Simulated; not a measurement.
**Strain and the gap of Lu2CCl2 (R-3m)**

Lu2CCl2 (R-3m) from a database structure, relaxed with r2SCAN+rVV10. The symmetry is R-3m (No. 166, trigonal); a = 3.578 Å, c = 27.101 Å in the conventional setting, 20.03 Å³ an atom. Lu has 3 C at 2.43 Å and 3 Cl at 2.69 Å; C has 6 Lu at 2.43 Å; Cl has 3 Lu at 2.69 Å.

The axes x, y and z are those of this cell:
```xyz
5
Lattice="1.7888 1.0328 9.0336 -1.7888 1.0328 9.0336 0.0000 -2.0655 9.0336" Properties=species:S:1:pos:R:3 pbc="T T T"
Lu    0.0000    0.0000    3.2274
Lu    0.0000    0.0000   23.8735
C     0.0000    0.0000   13.5505
Cl    0.0000    0.0000   19.5741
Cl    0.0000    0.0000    7.5268
```

Unstrained: The PBE gap is indirect, 0.887 eV (Γ to L), below the direct gap of 1.017 eV at L. The r2SCAN gap is indirect, 1.189 eV (Γ to L), below the direct gap of 1.334 eV at L. The HSE06 gap is indirect, 1.700 eV (Γ to L), below the direct gap of 1.853 eV at L. Meshes: PBE 8×8×8, r2SCAN 8×8×8, HSE06 6×6×6. Strains are changes of length per length, and xy shears are angles. After each strain the atoms were relaxed again with r2SCAN+rVV10 in this cell and within any symmetry left, so distortions that break it or need a larger cell weren't tested; points keep the names that they have in the unstrained zone. (Simulation; spin polarisation is off.)

Changes of the least gap in eV (an overlap counts as a negative gap):
```
                                      strain  volume change (%)  space group     PBE  r2SCAN   HSE06
xy shear, engineering strain (angle) +4.47 %                0.0          P-1  -0.145  -0.150       –
          biaxial +0.45 % in x and y, z held               +0.9         R-3m  +0.032  +0.034  +0.033
           isotropic -0.85 % on every length               -2.5         R-3m  -0.064  -0.066  -0.065
```

Xy shear, engineering strain (angle) +4.47 %. r2SCAN: the gap goes from 1.189 to 1.039 eV (-0.150 eV); with r2SCAN the top three valence levels at Γ, grouped 2+1 from the top over 845 meV, become 1+1+1 over 984 meV. Stress change with PBE, compression positive: xx +0.08, yy +0.19, zz +0.02, xy -2.77, xz +0.21 GPa.

Biaxial +0.45 % in x and y, z held. HSE06: the gap goes from 1.700 to 1.733 eV (+0.033 eV); with r2SCAN the top three valence levels at Γ, grouped 2+1 from the top over 845 meV, become 2+1 over 813 meV. Stress change with PBE, compression positive: xx -0.89, yy -0.89, zz -0.15 GPa.

Isotropic -0.85 % on every length. HSE06: the gap goes from 1.700 to 1.635 eV (-0.065 eV); with r2SCAN the top three valence levels at Γ, grouped 2+1 from the top over 845 meV, become 2+1 over 878 meV. Stress change with PBE, compression positive: xx +1.92, yy +1.92, zz +0.77 GPa. For HSE06, dE_g/d ln V = 2.5 eV over this step.

The runs are scalar-relativistic, without spin-orbit coupling.

The splittings at Γ are without spin-orbit coupling, which regroups them where it is of like size.

Wall-clock times with 5 atoms in the input: PBE single point (4 runs), 5.3 to 20 s each; r2SCAN single point (4 runs), 11 to 39 s each; HSE06 single point (3 runs), 4.6 to 5.1 min each. They ran on 4 threads of Arm Neoverse V1. Launch command: `dft run input.yaml --threads 4 --pin off --max-ram 4608MiB --backend cpu --events-out ev --progress --plain --runs-dir out`. The times give a sense of scale, and aren't a controlled comparison. The hosts were shared, and the program was a development build.
